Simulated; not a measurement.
A crystal relaxed with r2SCAN has space group I-4 (No. 82) and a = 5.580 Å, c = 10.235 Å.

```csv
atom,site,x,y,z
Al,2d,0.5000,0.0000,0.2500
Al,2b,0.5000,0.5000,0.0000
Hg,2a,0.0000,0.0000,0.0000
Xx,8g,0.2331,0.7800,0.3648
```

With r2SCAN the valence top lies at k = (0.234, -0.240, -0.344) and the conduction bottom at Γ, 2.49 eV higher; the smallest vertical gap, at Γ, is 2.61 eV. The HSE06 gap is indirect, 3.13 eV (k = (0.234, -0.240, -0.344) to Γ), below the direct gap of 3.23 eV at Γ. Meshes: r2SCAN 6×6×6, HSE06 4×4×4.

Question: Which element is Xx?
A. O
B. S
C. Te
D. Se

Answer: B. Xx is S: Al₂HgS₄ (I-4) from a database of computed structures. Al is surrounded by 4 S at 2.26 Å; Hg is surrounded by 4 S at 2.56 Å; S is surrounded by 2 Al at 2.26 Å and 1 Hg at 2.56 Å.

No spin polarisation and no zero-point or thermal motion.

Spin-orbit coupling is left out; in compounds of Pb, Bi, Tl or Hg it can lower a gap by up to about 1 eV, split its edges or invert the bands.

Where an edge lies off the special points, it is a point of the mesh or the k point where a search put PBE's edge or least direct gap, reused for the other functionals, whose own edges may lie a little apart.

Coordinates of k points refer to the reciprocal vectors of the primitive cell of the runs.

The meshes of the hybrids are coarse, so their gaps aren't converged to the digits shown.

Timing: 7 timed runs behind this (inputs of 7 atoms) took 8.1 to 76 s of wall time each (median 22 s), on 2 threads of AMD EPYC 7R13 (Zen 3), plus one NVIDIA H100 GPU for 2 of the runs. For example: PBE band structure, 12 s on 2 threads; HSE06 single point, 76 s on one NVIDIA H100 GPU, with 2 threads. The times give a sense of scale, and aren't a controlled comparison. The hosts were shared with other jobs. The program was a development build.
